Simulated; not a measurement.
How much do the gradients of SrH4O3 depend on the method?

Cell: a computed structure from the Materials Project (it need not be an observed phase).

```cif
data_SrH4O3
_symmetry_space_group_name_H-M 'P2_1'
_symmetry_Int_Tables_number 4
_cell_length_a 3.6641
_cell_length_b 6.6215
_cell_length_c 6.1227
_cell_angle_alpha 90.000
_cell_angle_beta 90.024
_cell_angle_gamma 90.000
loop_
_atom_site_label
_atom_site_type_symbol
_atom_site_symmetry_multiplicity
_atom_site_Wyckoff_symbol
_atom_site_fract_x
_atom_site_fract_y
_atom_site_fract_z
Sr Sr 2 a 0.9991 0.7510 0.3701
H3 H 2 a 0.7881 0.8276 0.8785
H4 H 2 a 0.2071 0.8287 0.8786
H7 H 2 a 0.4946 0.5976 0.0308
H9 H 2 a 0.5013 0.6017 0.7052
O11 O 2 a 0.9974 0.8759 0.7862
O13 O 2 a 0.4983 0.7418 0.0568
O15 O 2 a 0.4999 0.5353 0.5643
```

One atom of each set is listed.

First run. All values are calculated (DFT, PBE, plane waves and PAW, scalar-relativistic, 420 eV cutoff, Γ-centred 7×4×4 k-points, Fermi–Dirac smearing 0.02 eV), not measured.

```tsv
site	V_zz (10²¹ V/m²)	η
Sr	4.05	0.77
H3	2.61	0.11
H4	2.64	0.11
H7	4.43	0.02
H9	4.47	0.00
O11	-10.58	0.79
O13	12.57	0.14
O15	12.69	0.08
```

Second run. The same atoms and settings, except that the functional is r2SCAN and the cutoff is 500 eV.

**Question.** Given the first result, estimate the second.

**Answer.** 

```
site    V_zz     η  change of V_zz
  Sr    4.15  0.77           +0.10
  H3    2.51  0.12           -0.10
  H4    2.55  0.12           -0.09
  H7    4.36  0.02           -0.07
  H9    4.40  0.00           -0.07
 O11  -10.94  0.79           -0.36
 O13   13.18  0.12           +0.61
 O15   13.38  0.08           +0.69
```

The largest change of V_zz is on O15, from 12.69 to 13.38. In per cent, |V_zz| changes by +2 on Sr, -4 to -1 on H, +3 to +5 on O (all sites that start above 0.5).

Without spin–orbit coupling (the program notes it for Sr) the gradients can shift by some per cent, and by up to a factor of two, as the program warns. The lattice is static: at room temperature water may turn and average the couplings of its hydrogen.
For the first run: The largest force is 0.4 eV/Å, so the atoms aren't at the calculated equilibrium and relaxing them would move these values.

Of two timed runs behind this (inputs of 16 atoms), the shorter took 49 s of wall time and the longer 1.9 min, on one thread of Arm Neoverse V1. Launch command: `dft run input.yaml --threads 1 --pin off --max-ram 2560MiB --backend cpu --events-out ev --progress --plain --runs-dir out`. The hosts were shared with other jobs. The program was a development build.
